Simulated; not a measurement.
# ZrSe2 (P-3m1): notebook, part 2 of 2

The steps go on from the part before.

## (4) Single point, RPBE, 24.24 Å³/atom (volume scaled by 0.94)

input.yaml

```yaml
crystal:
  lattice:
    - [3.7204680409, 0.0, 0.0]
    - [-1.8602340205, 3.2220198374, 0.0]
    - [0.0, 0.0, 6.0655971852]
  atoms:
    - { symbol: Zr, position: [0.0, 0.0, 0.0] }
    - { symbol: Se, position: [0.6666666667, 0.3333333333, 0.75] }
    - { symbol: Se, position: [0.3333333333, 0.6666666667, 0.25] }
hamiltonian:
  xc: rpbe
  pseudopotentials: { kind: paw }
kpoints:
  mp_grid: { grid: [8, 8, 5] }
scf:
  occupations: { method: fermi_dirac, width: 0.05 }
output:
  forces: true
  stress: true
  eigenvalues: true
```

Potentials or basis: built-in PAW.

Command:

```console
> dft run input.yaml --threads 2 --pin off --max-ram 5120MiB --backend cpu --events-out ev --progress --plain --runs-dir out
```

The log of the run:

```text
Warning: RAYON_NUM_THREADS=2 ignored (pool sized by the plan → 2); use --threads N
Engine: dft, x86_64-unknown-linux-gnu
Pseudopotentials: kind: paw
Pseudopotential: Zr, paw, valence charge 12, recommended cutoff 420 eV (normal), Zr.paw
Pseudopotential: Se, paw, valence charge 16, recommended cutoff 420 eV (normal), Se.paw
Functional definition: RPBE
  parameter kappa = 0.804
  parameter beta = 0.06672455060314922
  exchange = rpbe_x(kappa = kappa, mu = beta*pi^2/3)
  correlation = pbe_c(beta = beta)
Crystal: 3 atoms, lattice volume = 72.711 Å³
Basis set: ecut = 420 eV, 1389 PW (Γ), exchange–correlation on 50×50×90 points (8 copies of the dense FFT grid, shifted against one another)
Bands: 27, of which v1, the nominal top of the filled ones, is band 22 counted from 1 (21 counted from 0)
Symmetry: 12 space group operations
Space group: P-3m1 (ITA 164), of the structure as read, at distance tolerance 4.2e-5 Å
k-points: 40 of 320
Non-local potential: Zr, projectors of the file, l = 0: 3, l = 1: 2, l = 2: 2, l = 3: 2
Non-local potential: Se, projectors of the file, l = 0: 2, l = 1: 2, l = 2: 3, l = 3: 1
PAW form: soft (Blöchl's): semilocal exchange-correlation on the pseudo side does not see the compensation charge
PAW frozen core: Zr, regenerated for the run's functional, and the local potential with it (the file was generated under x = pbe(κ = 0.804, μ = 0.2195149727645171), c = pbe(β = 0.06672455060314922))
PAW frozen core: Se, regenerated for the run's functional, and the local potential with it (the file was generated under x = pbe(κ = 0.804, μ = 0.2195149727645171), c = pbe(β = 0.06672455060314922))
PAW one-centre angular grid: Zr, 590 points (default); XC on 64 Gauss nodes
PAW one-centre angular grid: Se, 590 points (default); XC on 64 Gauss nodes
Initial density: superposition of atomic densities (neutral atoms: chi_scale 0, normalization atom), corrected by the library's trained network
Initial wavefunctions: pseudopotential atomic-orbital guess
Functional: x = rpbe, c = pbe(β = 0.06672455060314922)
SCF iter   1: F=—  HF=-15144.718243 eV  |F-HF|=—  |Δ(HF+E_count)|=         —  Δρ=2.04e-3  dr2=2.01e-3  ethr=1.77e-3  ⟨swp⟩=5.9  Hψ=4476  notcnv=0
preconditioner: auto → Resta (q_TF=auto, 2.509 Å⁻¹)  ε∞=5.5  [insulator: Δε(μ)=0.387 eV  Ē_g=8.242 eV  σ=0.050 eV  W_gap=0.96  n_scr=22 (ndim 8)  ℏωp=17.4 eV  f_vac=0.055  D(μ)=0.04/eV (n_scr^D=0)  ε∞_Penn≈5.5]
SCF iter   2: F=—  HF=-15144.718714 eV  |F-HF|=—  |Δ(HF+E_count)|=   4.71e-4  Δρ=1.27e-3  dr2=7.52e-4  ethr=4.56e-6  ⟨swp⟩=2.3  Hψ=2301  notcnv=0
SCF iter   3: F=—  HF=-15144.719253 eV  |F-HF|=—  |Δ(HF+E_count)|=   5.39e-4  Δρ=4.40e-4  dr2=1.68e-4  ethr=1.71e-6  ⟨swp⟩=2.0  Hψ=1335  notcnv=0
SCF iter   4: F=—  HF=-15144.719328 eV  |F-HF|=—  |Δ(HF+E_count)|=   7.44e-5  Δρ=1.14e-4  dr2=1.30e-5  ethr=3.81e-7  ⟨swp⟩=2.0  Hψ=1395  notcnv=0
SCF iter   5: F=—  HF=-15144.719332 eV  |F-HF|=—  |Δ(HF+E_count)|=   4.58e-6  Δρ=3.53e-5  dr2=1.81e-6  ethr=2.96e-8  ⟨swp⟩=2.0  Hψ=1395  notcnv=0
SCF iter   6: F=—  HF=-15144.719336 eV  |F-HF|=—  |Δ(HF+E_count)|=   3.50e-6  Δρ=1.47e-5  dr2=3.73e-7  ethr=4.12e-9  ⟨swp⟩=2.0  Hψ=1915  notcnv=0
SCF iter   7: F=-15144.719337 eV  HF=-15144.719337 eV  |F-HF|=5.97e-8  |Δ(HF+E_count)|=   7.92e-7  Δρ=5.02e-6  dr2=2.45e-8  ethr=2.27e-10  ⟨swp⟩=6.3  Hψ=4251  notcnv=0
SCF 1 converged in 7 iterations: F = -15144.719337 eV  dr2 = 2.45e-8
SCF converged after 7 iterations
Free energy (F): -15144.719337 eV
Harris-Foulkes:  -15144.719337 eV  (|F-HF|=5.97e-8)
Internal energy: -15144.718807 eV  (E = F + TS)
E sigma→0 (E₀):  -15144.719072 eV
Entropy (-TS):   -0.000530 eV (-0.177 meV/atom)
Fermi energy:    9.880992 eV
--- Per-component energies (eV) ---
  E_band       = -856.402519
  E_kinetic    = 574.971915
  E_local      = -5754.986552  (includes V_loc(G=0)·N_el)
  E_nonlocal   = -1118.754557
  E_hartree    = 2733.965298
  E_xc         = -373.725232
  E_vxc        = -391.043271  (∫ρ·V_xc dr)
  E_paw        = -6792.165699  (= ΣΔE_a)
  E_vpaw       = 365.479264  (= ΣTr[D̂ρ^β])
  E_aug_tail   = -0.001141  (compensation charges beyond the density's cutoff)
  E_ewald      = -4413.396013
  E_core_change = -0.626825  (= ΣΔE_core)
  E_smearing   = -0.000530  (= −TS)
  E_closure    = -0.000000  (closes the sum)
  Σ components = -15144.719337   (vs F -15144.719337, Δ=0.00e0)
--- Forces (eV/Å), atoms counted from 1 ---
  atom   1  Zr     0.00000000     0.00000000     0.00000000
  atom   2  Se     0.00000000     0.00000000    -1.09383794
  atom   3  Se    -0.00000000    -0.00000000     1.09383794
  max |Σ_I F_I| component: 4.63e-18 eV/Å
--- Stress (GPa, compression-positive) ---
        9.438988       0.000000       0.000000
       -0.000000       9.438988       0.000000
        0.000000       0.000000      10.822996
  P = ⅓ Tr σ = 9.9003 GPa (99.003 kbar)
--- Band table (eV; the first three rows and the last of 40) ---
  k-point 0: bands = ["-39.6193", "-37.2305", "-37.2305", "-37.2304", "-37.2304", "-37.2236", "-37.2233", "-37.2210", "-37.2210", "-37.2208", "-37.2208", "-17.7270", "-17.5818", "-17.5818", "-3.7895", "-2.3465", "4.7288", "6.7713", "6.7713", "9.6692", "9.6692", "9.6990", "10.7760", "10.7760", "11.3638", "14.2909", "14.2909"]
  k-point 1: bands = ["-39.6193", "-37.2306", "-37.2306", "-37.2303", "-37.2303", "-37.2236", "-37.2234", "-37.2210", "-37.2210", "-37.2208", "-37.2208", "-17.7272", "-17.5818", "-17.5818", "-3.7094", "-2.4767", "5.0357", "6.7881", "6.7881", "8.9322", "9.6044", "9.6044", "10.7654", "10.7654", "11.6498", "14.4414", "14.4414"]
  k-point 2: bands = ["-39.6193", "-37.2307", "-37.2307", "-37.2302", "-37.2302", "-37.2235", "-37.2234", "-37.2211", "-37.2211", "-37.2207", "-37.2207", "-17.7275", "-17.5818", "-17.5818", "-3.5339", "-2.7296", "5.7497", "6.8161", "6.8161", "7.7630", "9.5033", "9.5033", "10.7473", "10.7473", "11.8437", "14.7007", "14.7007"]
  k-point 39: bands = ["-39.6052", "-37.2306", "-37.2305", "-37.2303", "-37.2253", "-37.2230", "-37.2229", "-37.2207", "-37.2206", "-37.2204", "-37.2203", "-17.7769", "-17.7100", "-17.6601", "-2.5519", "-2.3612", "5.4275", "5.7830", "6.5291", "7.1372", "7.4649", "7.8617", "11.2791", "12.1504", "12.2698", "14.3185", "15.2575"]
```

It took 1.6 s on 2 threads of AMD EPYC 7B13 (Zen 3), shared host; peak memory 0.46 GiB.

Results:

```
Free energy            : -15144.7193 eV
Pressure               : 9.9 GPa
Largest force          : 1.094 eV/Å
Band gap on the k mesh : 0.38 eV, indirect (least direct gap 1.08 eV)
```

Caveat: odd divisions of the mesh miss points on the zone boundary, where band edges often lie, so the gap on the mesh can be too wide; this functional lacks dispersion, which binds the layers, so the pressure and a relaxed spacing across them are unreliable; the PAW data sets come from PBE, with cores solved anew for the run's functional, which leaves a small shift of forces and pressure; forces of over 1 eV/Å show positions far from the minimum, so gaps and moduli don't describe the material at rest.

## (5) Single point, RPBE, 24.75 Å³/atom (volume scaled by 0.96)

input.yaml: that of step 4 with these lines changed.

```diff
@@ -2,5 +2,5 @@
   lattice:
-    - [3.7204680409, 0.0, 0.0]
-    - [-1.8602340205, 3.2220198374, 0.0]
-    - [0.0, 0.0, 6.0655971852]
+    - [3.7466693833, 0.0, 0.0]
+    - [-1.8733346917, 3.2447108656, 0.0]
+    - [0.0, 0.0, 6.1083140657]
   atoms:
```

Command:

```console
> dft run input.yaml --threads 2 --pin off --max-ram 5120MiB --backend cpu --events-out ev --progress --plain --runs-dir out
```

It took 1.6 s on 2 threads of AMD EPYC 7B13 (Zen 3), shared host; peak memory 0.46 GiB.

It converged, with:

```yaml
Free_energy: -15144.8042 eV
Pressure: 7.7 GPa
Largest_force: 0.829 eV/Å
Band_gap_on_the_k_mesh: 0.41 eV, indirect (least direct gap 1.08 eV)
```

Caveat: odd divisions of the mesh miss points on the zone boundary, where band edges often lie, so the gap on the mesh can be too wide; this functional lacks dispersion, which binds the layers, so the pressure and a relaxed spacing across them are unreliable; the PAW data sets come from PBE, with cores solved anew for the run's functional, which leaves a small shift of forces and pressure.

## (6) Single point, RPBE, 25.27 Å³/atom (volume scaled by 0.98)

input.yaml: that of step 5 with these lines changed.

```diff
@@ -2,5 +2,5 @@
   lattice:
-    - [3.7466693833, 0.0, 0.0]
-    - [-1.8733346917, 3.2447108656, 0.0]
-    - [0.0, 0.0, 6.1083140657]
+    - [3.7725092991, 0.0, 0.0]
+    - [-1.8862546495, 3.267088889, 0.0]
+    - [0.0, 0.0, 6.1504417008]
   atoms:
@@ -20 +20,5 @@
   eigenvalues: true
+  write_density: true
+  write_potential: true
+  elf: true
+  volumetric_format: npy
```

Potentials or basis: built-in PAW.

Command:

```console
> dft run input.yaml --threads 2 --pin off --max-ram 5120MiB --backend cpu --events-out ev --progress --plain --runs-dir out
```

It took 2.1 s on 2 threads of AMD EPYC 7B13 (Zen 3), shared host; peak memory 0.46 GiB.

The run converged. Its results:

```yaml
Free_energy: -15144.8691 eV
Pressure: 5.7 GPa
Largest_force: 0.583 eV/Å
Band_gap_on_the_k_mesh: 0.43 eV, indirect (least direct gap 1.09 eV)
```

Caveat: odd divisions of the mesh miss points on the zone boundary, where band edges often lie, so the gap on the mesh can be too wide; this functional lacks dispersion, which binds the layers, so the pressure and a relaxed spacing across them are unreliable; the PAW data sets come from PBE, with cores solved anew for the run's functional, which leaves a small shift of forces and pressure.

## (7) Single point, RPBE, 25.78 Å³/atom

input.yaml: that of step 6 with these lines changed.

```diff
@@ -2,5 +2,5 @@
   lattice:
-    - [3.7725092991, 0.0, 0.0]
-    - [-1.8862546495, 3.267088889, 0.0]
-    - [0.0, 0.0, 6.1504417008]
+    - [3.798, 0.0, 0.0]
+    - [-1.899, 3.2891644836, 0.0]
+    - [0.0, 0.0, 6.192]
   atoms:
@@ -20,5 +20 @@
   eigenvalues: true
-  write_density: true
-  write_potential: true
-  elf: true
-  volumetric_format: npy
```

Command:

```console
> dft run input.yaml --threads 2 --pin off --max-ram 5120MiB --backend cpu --events-out ev --progress --plain --runs-dir out
```

Wall time 1.7 s (2 threads of AMD EPYC 7B13 (Zen 3), shared host); peak memory 0.43 GiB.

It converged, with:

* Free energy: -15144.9157 eV
* Pressure: 3.9 GPa
* Largest force: 0.354 eV/Å
* Band gap on the k mesh: 0.46 eV, indirect (least direct gap 1.09 eV)

Caveat: odd divisions of the mesh miss points on the zone boundary, where band edges often lie, so the gap on the mesh can be too wide; this functional lacks dispersion, which binds the layers, so the pressure and a relaxed spacing across them are unreliable; the PAW data sets come from PBE, with cores solved anew for the run's functional, which leaves a small shift of forces and pressure.

## (8) Single point, RPBE, 26.30 Å³/atom (volume scaled by 1.02)

input.yaml: that of step 7 with these lines changed.

```diff
@@ -2,5 +2,5 @@
   lattice:
-    - [3.798, 0.0, 0.0]
-    - [-1.899, 3.2891644836, 0.0]
-    - [0.0, 0.0, 6.192]
+    - [3.8231530509, 0.0, 0.0]
+    - [-1.9115765255, 3.3109476647, 0.0]
+    - [0.0, 0.0, 6.2330078176]
   atoms:
@@ -20 +20,5 @@
   eigenvalues: true
+  write_density: true
+  write_potential: true
+  elf: true
+  volumetric_format: npy
```

Command:

```console
> dft run input.yaml --threads 2 --pin off --max-ram 5120MiB --backend cpu --events-out ev --progress --plain --runs-dir out
```

Wall time 2.6 s (2 threads of AMD EPYC 7B13 (Zen 3), shared host); peak memory 0.46 GiB.

The run converged. Its results:

| Item | Value |
| --- | --- |
| Free energy | -15144.9459 eV |
| Pressure | 2.3 GPa |
| Largest force | 0.142 eV/Å |
| Band gap on the k mesh | 0.48 eV, indirect (least direct gap 1.10 eV) |

Caveat: odd divisions of the mesh miss points on the zone boundary, where band edges often lie, so the gap on the mesh can be too wide; this functional lacks dispersion, which binds the layers, so the pressure and a relaxed spacing across them are unreliable; the PAW data sets come from PBE, with cores solved anew for the run's functional, which leaves a small shift of forces and pressure.

## (9) Single point, RPBE, 26.82 Å³/atom (volume scaled by 1.04)

input.yaml: that of step 8 with these lines changed.

```diff
@@ -2,5 +2,5 @@
   lattice:
-    - [3.8231530509, 0.0, 0.0]
-    - [-1.9115765255, 3.3109476647, 0.0]
-    - [0.0, 0.0, 6.2330078176]
+    - [3.8479794157, 0.0, 0.0]
+    - [-1.9239897079, 3.3324479273, 0.0]
+    - [0.0, 0.0, 6.2734830285]
   atoms:
@@ -20,5 +20 @@
   eigenvalues: true
-  write_density: true
-  write_potential: true
-  elf: true
-  volumetric_format: npy
```

Potentials or basis: built-in PAW.

Command:

```console
> dft run input.yaml --threads 2 --pin off --max-ram 5120MiB --backend cpu --events-out ev --progress --plain --runs-dir out
```

It took 1.7 s on 2 threads of AMD EPYC 7B13 (Zen 3), shared host; peak memory 0.45 GiB.

The run converged. Its results:

```yaml
Free_energy: -15144.9611 eV
Pressure: 0.8 GPa
Largest_force: 0.056 eV/Å
Band_gap_on_the_k_mesh: 0.50 eV, indirect (least direct gap 1.10 eV)
```

Caveat: odd divisions of the mesh miss points on the zone boundary, where band edges often lie, so the gap on the mesh can be too wide; this functional lacks dispersion, which binds the layers, so the pressure and a relaxed spacing across them are unreliable; the PAW data sets come from PBE, with cores solved anew for the run's functional, which leaves a small shift of forces and pressure.

## (10) Single point, RPBE, 27.33 Å³/atom (volume scaled by 1.06)

input.yaml: that of step 9 with these lines changed.

```diff
@@ -2,5 +2,5 @@
   lattice:
-    - [3.8479794157, 0.0, 0.0]
-    - [-1.9239897079, 3.3324479273, 0.0]
-    - [0.0, 0.0, 6.2734830285]
+    - [3.8724894996, 0.0, 0.0]
+    - [-1.9362447498, 3.3536742825, 0.0]
+    - [0.0, 0.0, 6.3134425964]
   atoms:
@@ -20 +20,5 @@
   eigenvalues: true
+  write_density: true
+  write_potential: true
+  elf: true
+  volumetric_format: npy
```

Command:

```console
> dft run input.yaml --threads 2 --pin off --max-ram 5120MiB --backend cpu --events-out ev --progress --plain --runs-dir out
```

It took 2.2 s on 2 threads of AMD EPYC 7B13 (Zen 3), shared host; peak memory 0.47 GiB.

It converged, with:

- Free energy: -15144.9627 eV
- Pressure: -0.5 GPa
- Largest force: 0.241 eV/Å
- Band gap on the k mesh: 0.52 eV, indirect (least direct gap 1.10 eV)

Caveat: odd divisions of the mesh miss points on the zone boundary, where band edges often lie, so the gap on the mesh can be too wide; this functional lacks dispersion, which binds the layers, so the pressure and a relaxed spacing across them are unreliable; the PAW data sets come from PBE, with cores solved anew for the run's functional, which leaves a small shift of forces and pressure.

## (11) Equation of state, RPBE

Potentials or basis: built-in PAW.

This step only gathers the single runs of the series.

Results:

```
Equilibrium volume                        : 27.14 Å³/atom
Bulk modulus at fixed shape and positions : 70 GPa
Pressure derivative of the bulk modulus   : 4.1
```

Energy against volume, from the lowest point:
```
volume (Å³/atom)  energy (meV/atom)
          24.237              81.11
          24.753              52.81
          25.268              31.21
          25.784              15.66
          26.300               5.60
          26.815               0.54
          27.331               0.00
```

Caveat: the potentials were made for another functional, which shifts forces and pressure; the cell was scaled at fixed shape and fractional positions, which overstates the stiffness of a crystal with free parameters, most of all of layers and chains; this functional lacks dispersion, which binds the layers, so the pressure and a relaxed spacing across them are unreliable.

## (12) The runs side by side

```csv
task,level,U,points for each segment of the path,hubbard projectors,double counting,gap on the mesh (eV),pressure (GPa),largest force (eV/Å)
band structure,LDA+U,Zr d U = 6.2 eV,14,ortho-atomic (the default),fll (the default),1.52,2.6,0.32
band structure,PBEsol,-,14,-,-,0.36,-1.2,0.08
equation of state,RPBE,-,-,-,-,-,-,-
```

Alike in all rows: potentials or basis built-in PAW; no spin polarisation; cell as given; k mesh 8 × 8 × 5; cutoff (eV) 420; smearing fermi-dirac 0.05 eV.

Caveats: the PAW data sets come from PBE, with cores solved anew for the run's functional, which leaves a small shift of forces and pressure (some runs); this functional lacks dispersion, which binds the layers, so the pressure and a relaxed spacing across them are unreliable (some runs); the potentials were made for another functional, which shifts forces and pressure (some runs); the cell was scaled at fixed shape and fractional positions, which overstates the stiffness of a crystal with free parameters, most of all of layers and chains (some runs).

Absolute energies hang on the potentials; compare differences alone.

## (13) Comparison with measurements

Step 2. A measured gap of ZrSe2 is 1.2 eV (indirect; quoted in “Stress-Tuned Optical Transitions in Layered 1T-MX2 (M= Hf, Zr, Sn; X= S, Se) Crystals”, 2022, arxiv:2210.12074); the calculated 1.49 eV misses it by +0.29 eV. Spin-orbit coupling on Se, Zr is left out. The value is that of LDA+U, without temperature or zero-point motion.

Step 3. Measured gap of ZrSe2: 1.2 eV (indirect; quoted in “Stress-Tuned Optical Transitions in Layered 1T-MX2 (M= Hf, Zr, Sn; X= S, Se) Crystals”, 2022, arxiv:2210.12074). This calculation gives 0.32 eV (-0.88 eV). Spin-orbit coupling on Se, Zr is left out. The value is that of PBEsol, without temperature or zero-point motion. Semilocal functionals fall short of measured gaps as a rule.
